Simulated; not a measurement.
# HfS2: a relaxation

The task is a relaxation on HfS2. The structure is shown as the input types it.

Method: DFT, r2SCAN, PAW with the program's default frozen-core files, scalar-relativistic; relaxation of cell and atoms.

**Experimental background.**

HfS₂, 1T phase (P-3m1): measured values for comparison with calculation

The lattice constants are a = 3.63 Å and c = 5.86 Å for the bulk crystal, quoted from earlier experiment [1, 2]. They suit a check of the relaxed one-layer cell, where c mainly tests the treatment of interlayer dispersion forces.

For the fundamental gap, which is indirect, the quoted experimental values are 1.96, 1.87 and 1.80 eV [1, 2]. This spread of 0.16 eV limits how finely a computed gap can be judged.

The absorption edge of bulk-like flakes moves by −5.13 meV/kbar under hydrostatic pressure at room temperature [1, 2]. The edge was found by extrapolating the squared absorption to zero, and the slope comes from a linear fit. With the help of calculations, the edge is attributed to the direct transition at Γ [1, 2]. The coefficient should therefore be set beside the computed shift of that transition, not that of the indirect gap.

Raman scattering on bulk crystals grown by vapour transport gives linear pressure coefficients of 2.14 cm⁻¹/GPa for the Eg mode, below the first pressure-driven transition, and 4.36 cm⁻¹/GPa for A1g, both at room temperature [3]. Calculated slopes are best taken from 1T cells relaxed at each pressure.

A refractive index of about 2.5 across the measured visible range was derived from the reflectance of a thick flake [4]. It is a single rough value for the whole range, and the reflectance of about 5.6% quoted with it does not match such an index, so it should not be used to judge a calculation.

Sources

[1] "Stress-Tuned Optical Transitions in Layered 1T-MX2 (M= Hf, Zr, Sn; X= S, Se) Crystals" (2022, arXiv:2210.12074)
[2] "Stress-Tuned Optical Transitions in Layered 1T-MX2 (M=Hf, Zr, Sn; X=S, Se) Crystals" (2022, doi:10.3390/nano12193433)
[3] "Pressure-driven phase transitions in bulk HfS$_2$" (2021, arXiv:2110.10991)
[4] "Strain-engineered inverse charge-funnelling in layered semiconductors" (2018, arXiv:1801.09434)

The runs below aren't set against these values.

### Step 1. The system as given

Symmetry: P-3m1, No. 164, trigonal system. Conventional cell: a = 3.648 Å, b = 3.648 Å, c = 6.134 Å, α = 90.00°, β = 90.00°, γ = 120.00°. Hf (site symmetry -3m) has 6 S at 2.55 Å as nearest neighbours. Around S (site symmetry 3m) lie 3 Hf at 2.55 Å.

Coordinates:

```
CELL_PARAMETERS angstrom
3.64760 0.00000 0.00000
-1.82380 3.15892 0.00000
0.00000 0.00000 6.13416
ATOMIC_POSITIONS crystal
Hf 0.00000 0.00000 0.00000
S 0.66667 0.33333 0.76645
S 0.33333 0.66667 0.23355
```

### Step 2. Running it

File input.yaml:

```yaml
crystal:
  lattice:
    - [3.64760492616, 0.0, 0.0]
    - [-1.82380246308, 3.15891852902, 0.0]
    - [0.0, 0.0, 6.13415699074]
  atoms:
    - { symbol: Hf, position: [0.0, 0.0, 0.0] }
    - { symbol: S, position: [0.666666666667, 0.333333333333, 0.766448287418] }
    - { symbol: S, position: [0.333333333333, 0.666666666667, 0.233551712582] }
kpoints:
  mp_grid: { grid: [6, 6, 4] }
scf:
  occupations: { method: fixed }
hamiltonian:
  xc: r2scan
  pseudopotentials: { kind: paw }
relax:
  f_tol: 0.002
  max_steps: 80
  cell: { p_target: -2 }
output:
  forces: true
  stress: true
```

Command:

```console
dft run input.yaml --threads 1 --pin off --max-ram 3072MiB --backend cpu --events-out ev --progress --plain --runs-dir out
```

Q: Will this input give a usable result? If not, why, and what should change?

The relaxation ended unconverged: on a basis chosen afresh at the relaxed cell, the thresholds were not met. Its message: «variable-cell relaxation did not converge after 80 `relax_step` rows, as none of its last 3 fresh-basis SCF(s) at a relaxed cell met both thresholds with a finite energy. The last misses `relax.f_tol` and `relax.cell.stress_tol`: largest allowed force component 3.29e-3 eV/Å (`relax.f_tol` 2.00e-3 eV/Å) ...»

The basis is not complete enough for the result to survive a new choice of plane waves at the relaxed cell.

Fix: raise the cutoff.

Timing: the r2SCAN relaxation behind this (3 atoms in its input) lasted 6.4 min of wall time on one thread of Intel Xeon 6975P-C (Granite Rapids), with a peak memory of 1.2 GiB. The host was shared with other jobs. The program was a development build.
